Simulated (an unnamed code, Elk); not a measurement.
# Volume dependence in TePb by APW+lo

```
Te Pb
1.0
     0.00000    3.22700    3.22700
     3.22700    0.00000    3.22700
     3.22700    3.22700    0.00000
Te Pb
1 1
Direct
  0.50000 0.50000 0.50000
  0.00000 0.00000 0.00000
```

Atom numbers follow the list: Te1, Pb2.

The cell is COD entry 9008696, as deposited and not checked against the literature; nothing was relaxed.

Spin–orbit coupling is left out, though it moves levels of the heavy atoms by tenths of an eV or more.

Level of theory: DFT, PBE, all-electron APW+lo, Dirac cores, scalar-relativistic bands in Elk 11.2.3 with local patches.

Numerical set-up: a Γ-centred 8×8×8 k mesh, Fermi–Dirac smearing of 0.0272 eV, R·Kmax = 8 on the mean sphere radius, lmax = 10, no spin polarisation; the unnamed code's LAPW agrees with Elk's plain run of this crystal within 0.15 eV in the gap (where the two part, Elk's levels and gaps are left out).

Sphere radii are held at Te 2.60, Pb 2.80 bohr in all runs.

```csv
run,gap on the k mesh (eV),sphere charge Te1 (e),sphere charge Pb2 (e)
V/V(cell) = 0.97,?,49.991,80.253
V/V(cell) = 1,?,49.975,80.223
V/V(cell) = 1.03,?,49.960,80.195
```

Q: What belongs in the row "V/V(cell) = 1", column "gap on the k mesh (eV)"?

A: 0.72.

Q: What belongs in the row "V/V(cell) = 0.97", column "gap on the k mesh (eV)"?

A: 0.65.

Q: What belongs in the row "V/V(cell) = 1.03", column "gap on the k mesh (eV)"?

A: 0.78.

Wall time of the runs with 2 atoms in the input: unnamed code, 31 s on one thread of Intel Xeon Platinum 8259CL (Skylake/Cascade Lake). The times give a sense of scale. Some hosts were shared with other jobs. The unnamed code was a development build.
